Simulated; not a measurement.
# Te2W (P6_3/mmc)

All numbers below come from DFT PBE+D3(BJ), scalar-relativistic, plane waves, PAW.

Settings: cutoff 420 eV, Γ-centred mesh 12×12×2 on the computed 6-atom cell, Gaussian smearing of 0.02 eV; no spin polarisation.

The structure is relaxed at this level of theory with its symmetry kept. This form isn't the usual stable structure of the compound.

It takes space group P6_3/mmc (No. 194, hexagonal). Conventional cell: a = 3.500 Å, b = 3.500 Å, c = 13.744 Å, α = 90.00°, β = 90.00°, γ = 120.00°. Te (site symmetry 3m) is surrounded by 3 W at 2.72 Å. Around W (site symmetry -6m2) lie 6 Te at 2.72 Å.

```json
{"Volume per atom": "164.0 bohr³", "Kohn–Sham band gap": "0.69 eV, indirect from K to (0.195, 0.193, 0.000)", "Löwdin character of the top 1 eV of the valence band": "W 5d 54 %, Te 5p 40 %", "Löwdin character of the lowest 1 eV of the conduction band": "W 5d 67 %, Te 5p 24 %, unprojected 5 %", "Electron masses at the edge by Cartesian direction of the standard setting (m_e; degenerate bands sorted by energy; no spin-orbit coupling)": "x: 0.44; y: 0.36; z: 0.36", "Hole masses at the edge by Cartesian direction of the standard setting (m_e; degenerate bands sorted by energy; no spin-orbit coupling)": "x: 0.41; y: 0.41; z: 0.48", "Bader charges (e)": "Te (4 in the cell) -0.32, W (2 in the cell) 0.64"}
```

Spin-orbit coupling is left out, which matters for the bands of heavy elements.

Cost: of two of the runs behind this (inputs of 6 atoms), the shorter took 19 s of wall time and the longer 1.7 min, on one thread of Arm Neoverse V2. For example: PBE+D3(BJ) single point, 1.7 min. Launch command: `dft run input.yaml --threads 1 --pin off --max-ram 2560MiB --backend cpu --events-out ev --progress --plain --runs-dir out`. The hosts were shared with other jobs. The program was a development build.
